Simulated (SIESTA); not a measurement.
Crystal: WN2.

```
CELL_PARAMETERS angstrom
2.91641 0.00000 0.00000
-1.45821 2.52569 0.00000
0.00000 0.00000 3.90111
ATOMIC_POSITIONS crystal
W 0.66667 0.33333 0.50000
N 0.00000 0.00000 0.18175
N 0.00000 0.00000 0.81825
```

The cell comes from a database or a generator and needn't be the stable form of this composition.

Base run:

```yaml
Program: SIESTA 5.4.2
Functional: PBEsol
Potentials_or_basis: PseudoDojo 0.4 standard (PBEsol files)
Basis: DZP (energy shift 0.003 Ry; two zetas on semicore shells)
Grid_cutoff: 800 Ry
Energy_shift: 0.003 Ry
k_mesh: 10 × 10 × 7
Occupations: fermi-dirac, width 0.05 eV
Spin: no spin polarisation
```

Its results: pressure 2.4 GPa; largest force 0.123 eV/Å.

Q: The run is repeated on the same cell with these changes: functional from PBEsol to LDA; potentials or basis from PseudoDojo 0.4 standard (PBEsol files) to PseudoDojo 0.4 standard (LDA files). What comes out?

A: Pressure -5.4 GPa; largest force 0.141 eV/Å.

Caveats: short orbitals over semicore shells can move pressures by several GPa; the basis of atomic orbitals isn't converged, which shifts pressures, moduli and gaps.

Wall time of the runs with 3 atoms in the input: LDA band structure, 74 s; PBEsol band structure, 81 s. They ran on one thread of Arm Neoverse V1. Launch command: `siesta < WN2.fdf > WN2.out 2>&1`. This isn't a like-for-like benchmark. The hosts were shared with other jobs, which can slow a run.
